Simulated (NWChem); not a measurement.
# C5H6 (cyclopentadiene): PBE/def2-SVP

What is the electronic atomisation energy of C5H6 (cyclopentadiene) at PBE/def2-SVP? 

The calculation is run with NWChem 7.3.0.

5 further runs of the same task are left out: 1 that didn't finish, 4 set aside as unsound or not needed.

**The experiment to reproduce.**

NIST CCCBDB quotes, for the gas: dipole moment 0.42 D.

How close the calculation comes is told below.

## 1. The system as given

C5H6 has 11 atoms, charge 0, and is taken as a singlet. As SMILES, `C1=CCC=C1`. The shape is that of a PBE0-D4/def2-TZVP optimisation.

Bond lengths: C1–C2 1.342 Å, C2–C3 1.493 Å, C3–C4 1.493 Å, C1–C5 1.460 Å, C4–C5 1.342 Å, C1–H6 1.082 Å, C2–H7 1.081 Å, C3–H8 1.098 Å, C3–H9 1.098 Å, C4–H10 1.081 Å, C5–H11 1.082 Å. Some angles: C1–C2–C3 109.1°, C2–C1–C5 109.2°, C2–C3–C4 103.4°, C3–C4–C5 109.1°, C1–C5–C4 109.2°, C1–C2–H7 126.8°, C3–C2–H7 124.1°, C2–C1–H6 126.1°, C5–C1–H6 124.7°, C2–C3–H8 112.0°.

## 2. The energy at PBE/def2-SVP

a.nw reads:

```
echo
start a
memory total 2200 mb
geometry noautosym nocenter noautoz
  C    -1.190900    0.435600   -0.253200
  C    -0.728000    0.015400    0.934400
  C     0.696000   -0.404800    0.781800
  C     0.975900   -0.162000   -0.664000
  C    -0.129400    0.325400   -1.248800
  H    -2.189500    0.800700   -0.455900
  H    -1.275300   -0.023600    1.866100
  H     0.845500   -1.456900    1.058000
  H     1.366100    0.173100    1.432000
  H     1.927600   -0.357200   -1.138600
  H    -0.232600    0.597500   -2.291400
end
basis "ao basis" spherical bse
  * library def2-SVP
end
dft
  xc xpbe96 cpbe96
  grid lebedev 50 8
  convergence energy 1e-08
  iterations 100
  mulliken
  noprint "final vectors analysis"
end
task dft energy
```

Started as:

```bash
nwchem a.nw > a.out
```

Output:

```text
[...]
          Wavefunction type:  closed shell.
          No. of atoms     :    11
          No. of electrons :    36
[...]
          Charge           :     0
          Spin multiplicity:     1
[...]
          AO basis - number of functions:   100
[...]
              XC Information
              --------------
          PerdewBurkeErnzerhof Exchange Functional  1.000
            Perdew 1991 LDA Correlation Functional  1.000 local
           PerdewBurkeErnz. Correlation Functional  1.000 non-local
[...]
 d= 0,ls=0.0,diis     1   -193.6582299284 -3.51D+02  9.38D-03  3.75D-01     2.3
[...]
 d= 0,ls=0.0,diis     8   -193.6990147349  2.60D-09  2.00D-06  2.86D-08    14.1
         Total DFT energy =     -193.699014734878
      One electron energy =     -571.327649462004
           Coulomb energy =      249.277243978157
    Exchange-Corr. energy =      -29.062532976939
 Nuclear repulsion energy =      157.413923725908
[...]
      Total Density - Mulliken Population Analysis
     ---------------------------------------------
    Atom       Charge   Shell Charges
 -----------   ------   -------------------------------------------------------
    1 C    6     5.99   1.99  0.92  0.28  2.10  0.67  0.03
    2 C    6     6.09   1.99  0.91  0.32  2.09  0.74  0.03
    3 C    6     5.92   1.98  0.93 -0.02  2.15  0.84  0.03
    4 C    6     6.09   1.99  0.91  0.32  2.09  0.74  0.03
    5 C    6     5.99   1.99  0.92  0.28  2.10  0.67  0.03
    6 H    1     1.01   0.76  0.23  0.02
    7 H    1     1.01   0.75  0.23  0.02
    8 H    1     0.95   0.73  0.19  0.02
    9 H    1     0.95   0.73  0.19  0.02
   10 H    1     1.01   0.75  0.23  0.02
[...]
```

Run time: 15 s. Hardware: 1 thread of Intel Xeon Platinum 8259CL at 2.50GHz (Skylake/Cascade Lake), shared host; peak memory 0.11 GiB.

## 3. The C atom

test.nw reads:

```
start test
title "C"
memory stack 880 mb heap 220 mb global 1100 mb

geometry units bohr noautosym nocenter noautoz
C   0.00000000  0.00000000  0.00000000
end

basis spherical bse
* library def2-SVP
end

dft
xc xpbe96 cpbe96
mult 3
grid lebedev 50 8
convergence energy 1e-08
maxiter 100
mulliken
print low
end

task dft energy
```

Run the same way, it converges to -37.75124 Eh (log not shown).

## 4. The H atom, same level

h.xyz reads:

```xyz
1

H      0.000000     0.000000     0.000000
```

h.nw reads:

```
start h
memory 2200 mb
charge 0

geometry units angstrom noautosym nocenter noautoz
  load h.xyz
end

basis spherical bse
  * library def2-SVP
end

dft
  xc xpbe96 cpbe96
  mult 2
  grid lebedev 50 8
  convergence energy 1e-08
  iterations 100
  mulliken
  print low
end

task dft
```

Started as:

```bash
nwchem h.nw > h.out
```

Output:

```text
[...]
 d= 0,ls=0.0,diis     1     -0.4986123705 -4.99D-01  2.10D-03  2.49D-05     0.1
[...]
 d= 0,ls=0.0,diis     4     -0.4986294475 -1.09D-13  2.59D-12  4.72D-23     0.1
[...]
         Total DFT energy =       -0.498629447460
      One electron energy =       -0.499262505893
           Coulomb energy =        0.310872781625
    Exchange-Corr. energy =       -0.310239723193
 Nuclear repulsion energy =        0.000000000000
[...]
      Total Density - Mulliken Population Analysis
     ---------------------------------------------
    Atom       Charge   Shell Charges
 -----------   ------   -------------------------------------------------------
    1 H    1     1.00   0.54  0.46  0.00
     --------------------------------------------
      Spin Density - Mulliken Population Analysis
     --------------------------------------------
    Atom       Charge   Shell Charges
 -----------   ------   -------------------------------------------------------
    1 H    1     1.00   0.54  0.46  0.00
[...]
      <S2> =      0.7500 (Exact =     0.7500)
[...]
```

It took 0.66 s on 1 thread of Intel Xeon Platinum 8259CL at 2.50GHz (Skylake/Cascade Lake), shared host; peak memory 0.1 GiB.

## 5. Summary of results

Level: PBE/def2-SVP.

| quantity | value |
| --- | --- |
| molecule: total energy | -193.69901 Eh |
| molecule: dipole moment | 0.58 D |
| C atom: total energy | -37.75124 Eh |
| C atom: ⟨S²⟩ | 2.002 |
| H atom: total energy | -0.49863 Eh |
| H atom: ⟨S²⟩ | 0.750 |
| electronic atomisation energy | 53.091 eV |

Taking the molecule apart into free atoms costs 53.09 eV (1224 kcal/mol), before zero-point energy and without spin-orbit coupling. At PBE/def2-SVP: Experiment gives 0.42 D for the dipole moment (NIST CCCBDB), so the computed value is 0.16 D (38 %) too high.
